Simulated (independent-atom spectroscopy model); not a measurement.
Simulated ion backscattering from a thin film (Rutherford cross sections with L'Ecuyer screening, mean atomic weights, no energy loss or resonances); ideal resolution, and atoms about as light as the ion give no peak. Conditions: 2.3 MeV ⁴He ions, scattering angle 165°.

**Question.** Which composition gives this spectrum?

```csv
energy (keV),relative intensity
842,6.8
1726,24.9
2014,100.0
```

In this model the signal per atom, relative to the largest, is 0.0228 for the peak at 842, 0.249 for the peak at 1726, 1.00 for the peak at 2014.

A. MnSnO₃
B. Mn₂SnO₄
C. Mn₅SnO₈
D. Mn₂Sn₂O₃

**Answer.** A. Assignments: 842 O, 1726 Mn, 2014 Sn. Intensity over signal per atom gives O 6.8/0.0228 ≈ 300, Mn 24.9/0.249 ≈ 100, Sn 100.0/1.00 ≈ 100, in the ratio 3 : 1 : 1.
